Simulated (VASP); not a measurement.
Crystal: TaSe2.

```
Ta Se
1.0
     3.50985    0.00000    0.00000
    -1.75492    3.03962    0.00000
     0.00000    0.00000    6.59960
Ta Se
1 2
Direct
  0.00000 0.00000 0.00000
  0.33333 0.66667 0.24661
  0.66667 0.33333 0.75339
```

The cell is a database's computed one.

- Program: VASP 6.6.1
- Task: relaxation of cell and atoms
- Functional: PBEsol
- Dispersion: D3(BJ)
- Potentials or basis: VASP PAW PBE potentials, release 64 (Ta_pv, Se)
- Cutoff: 600 eV
- k mesh: 9 × 9 × 4
- Occupations: fermi-dirac, width 0.05 eV
- Spin: no spin polarisation

At the start: pressure -5.1 GPa; volume 23.47 Å³/atom.

Question: Where does the relaxation end?

Answer: Over 20 steps the energy falls by 81.6 meV/atom and the volume is 19.68 Å³/atom (-16.2 %); space group P-3m1 (No. 164, to 0.05 Å).

Step by step:
| step | energy change (eV) | largest force (eV/Å) | pressure (GPa) | volume (Å³) |
| --- | --- | --- | --- | --- |
| 1 | 0.0000 | 0.0767 | -5.13 | 70.41 |
| 2 | 0.0024 | 1.7564 | 7.36 | 63.02 |
| 3 | -0.0679 | 0.8622 | 0.40 | 66.61 |
| 4 | -0.1268 | 0.5049 | 0.10 | 64.93 |
| 5 | -0.1365 | 0.2974 | 0.07 | 64.06 |
| 6 | -0.1600 | 0.1654 | -1.00 | 63.79 |
| 7 | -0.1989 | 0.2098 | -3.75 | 62.94 |
| 8 | -0.2073 | 0.1705 | -3.41 | 62.56 |
| 9 | -0.2275 | 0.0533 | -2.30 | 61.43 |
| 10 | -0.2403 | 0.1672 | 0.38 | 59.17 |
| 11 | -0.2412 | 0.1273 | -0.21 | 59.63 |
| 12 | -0.2412 | 0.1337 | -0.13 | 59.57 |
| 13 | -0.2420 | 0.1152 | -0.12 | 59.47 |
| 14 | -0.2437 | 0.0600 | -0.03 | 59.20 |
| 15 | -0.2441 | 0.0522 | 0.13 | 58.66 |
| 16 | -0.2445 | 0.0027 | 0.06 | 58.89 |
| 17 | -0.2445 | 0.0102 | -0.01 | 58.93 |
| 18 | -0.2446 | 0.0293 | -0.21 | 59.06 |
| 19 | -0.2447 | 0.0228 | -0.16 | 59.05 |
| 20 | -0.2447 | 0.0027 | -0.02 | 59.03 |

Final structure:
```cif
data_structure
_symmetry_space_group_name_H-M 'P 1'
_symmetry_Int_Tables_number 1
_cell_length_a 3.3749
_cell_length_b 3.3749
_cell_length_c 5.9846
_cell_angle_alpha 90.000
_cell_angle_beta 90.000
_cell_angle_gamma 120.000
_cell_volume 59.03
loop_
_atom_site_label
_atom_site_type_symbol
_atom_site_fract_x
_atom_site_fract_y
_atom_site_fract_z
_atom_site_occupancy
Ta1 Ta 0.00000 0.00000 0.00000 1
Se1 Se 0.33333 0.66667 0.28028 1
Se2 Se 0.66667 0.33333 0.71972 1
```

Caveat: the volume moved by over 15 % at a fixed basis, so the end points are rough; the PAW data sets were made with another functional, which shifts forces and pressure a little.

Cost: the PBEsol+D3(BJ) cell relaxation behind this (3 atoms in its input) needed 12 min (wall time) on one MPI rank of Intel Xeon Platinum 8375C (Ice Lake). Launch command: `mpirun -np 1 vasp_std > vasp.out`. The host was shared with other jobs, which can slow a run.
